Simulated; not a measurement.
## Sr: pressure and energy less free atoms against volume scale

Periodic Kohn-Sham DFT of a crystal at fixed atoms, scaled to volume_scale times the given cell; pressure positive in compression, energy less spherical unpolarised free atoms, largest_vzz the field gradient of largest size among the nuclei. The results are calculated, by an electronic-structure code.

The cell before it is scaled or strained (space group P6_3/mmc, No. 194):
```
CELL_PARAMETERS angstrom
4.31000 0.00000 0.00000
-2.15500 3.73260 0.00000
0.00000 0.00000 7.05000
ATOMIC_POSITIONS crystal
Sr 0.33333 0.66667 0.25000
Sr 0.66667 0.33333 0.75000
```

Settings of every row: method all-electron LAPW; functional PBE; relativity scalar; k mesh 10x10x5; filling fermi-dirac; smearing width 0.08 eV; basis error target 1 meV/atom; nucleus gaussian.

Atom start moment: 0 on all atoms.

```
row  volume scale  V (Å³/atom)  pressure (GPa)  energy less free atoms (eV/atom)
  1          0.96        54.44           0.186                           -1.6229
  2          0.98       55.574               ?                                 ?
  3             1       56.708           -0.28                           -1.6222
  4          1.02       57.843          -0.486                           -1.6194
  5          1.04       58.977          -0.676                           -1.6153
```

Question: what pressure and energy less free atoms should row 2 give?

Worked fit of pressure. Take u = (V_r/V)^(2/3) − 1 with V_r = 57.276 Å³ an atom, which is twice the finite (Eulerian) strain; such expansions in the strain, on which the Birch-Murnaghan equation of state is built, carry the rest volume and the bulk modulus. The shown rows have u = 0.03443, 0.00667, -0.00655, -0.01932. Least squares give pressure = −0.3852 + 15.602 × u + 28.7 × u² GPa; a straight line predicts inner rows, each left out in turn, worse (root mean square 0.013 against 0.00036 GPa). All shown rows lie on it to the printed digit. The pressure vanishes at u = 0.0237, or V = 55.3 Å³ an atom, and there the bulk modulus at fixed shape and fractions is B = −V dP/dV = (2/3)(1 + u) dP/du = 11.6 GPa. Letting shape and atoms relax would as a rule lower it, by much in layered, chain or molecular crystals. The withheld row has u = 0.02031, so the fit gives −0.3852 + 15.602 × (0.02031) + 28.7 × (0.02031)² = -0.056 GPa.

The calculation gave -0.057 GPa. The fit lies 0.001 GPa (1.8 % of the value, 0.12 % of the column's range) above it, one unit of the last digit.

Worked fit of energy less free atoms. Take u = (V_r/V)^(2/3) − 1 with V_r = 57.276 Å³ an atom, which is twice the finite (Eulerian) strain; such expansions in the strain, on which the Birch-Murnaghan equation of state is built, carry the rest volume and the bulk modulus. The shown rows have u = 0.03443, 0.00667, -0.00655, -0.01932. Least squares give energy less free atoms = −1.62099 − 0.2089 × u + 4.449 × u² eV/atom; a straight line predicts inner rows, each left out in turn, worse (root mean square 0.002 against 5.4e-05 eV/atom). All shown rows lie on it to the printed digit. Its lowest point lies at u = 0.0235, or V = 55.32 Å³ an atom, and the curvature there gives the bulk modulus at fixed shape and fractions, B = (4/9)(1 + u)² E″(u)/V = 12 GPa. Letting shape and atoms relax would as a rule lower it, by much in layered, chain or molecular crystals. The withheld row has u = 0.02031, so the fit gives −1.62099 − 0.2089 × (0.02031) + 4.449 × (0.02031)² = -1.6234 eV/atom.

The calculation gave -1.6234 eV/atom. The fit meets it to the printed digit.

Timing: 5 timed runs behind this (inputs of 2 atoms) took 3.5 to 9.5 s of wall time each (median 6.2 s), on one thread (processor not recorded). Launch command: `dft run input.yaml --threads 1 --pin off --max-ram 2048MiB --backend cpu --events-out ev --progress --plain --runs-dir out`. The program was a development build.
